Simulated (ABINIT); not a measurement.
## SrFeO3: equation of state with PBEsol

The system is SrFeO3.

```xyz
5
Lattice="3.8288 0.0000 0.0000 0.0000 3.8288 0.0000 0.0000 0.0000 3.8288" Properties=species:S:1:pos:R:3 pbc="T T T"
Sr    0.0000    0.0000    0.0000
Fe    1.9144    1.9144    1.9144
O     1.9144    1.9144    0.0000
O     1.9144    0.0000    1.9144
O     0.0000    1.9144    1.9144
```

The cell is a database's computed one.

```yaml
Program: ABINIT 10.8.3 (patched build)
Task: equation of state
Functional: PBEsol
Potentials_or_basis: JTH PAW PBE v2.0
Cutoff: 707 eV
k_mesh: 5 × 5 × 5
Occupations: fermi-dirac, width 0.05 eV
Spin: collinear spin, ferromagnetic start
Starting_moments: "[0.0, 3.0, 0.0, 0.0, 0.0] μB"
Fine-grid_cutoff: 1306.15 eV
```

* Equilibrium volume: 10.77 Å³/atom (rough: see the caveat)
* Bulk modulus: 202 GPa (rough)

Energy against volume, from the lowest point:
| volume (Å³/atom) | energy (meV/atom) |
| --- | --- |
| 10.552 | 2.65 |
| 10.777 | 0.00 |
| 11.001 | 2.71 |
| 11.226 | 10.12 |
| 11.450 | 21.64 |
| 11.675 | 36.08 |
| 11.899 | 51.94 |

Run time: 8.1 min on 4 MPI ranks on Intel(R) Xeon(R) Platinum 8259CL CPU @ 2.50GHz (Skylake/Cascade Lake), on a shared host, peak memory 0.72 GiB a rank.

Caveat: pressures at fixed basis lie under the slope of the energies; the fit is doubtful: noisy points or a state that changes with volume; the PAW data sets were made with another functional, which shifts forces and pressure a little.
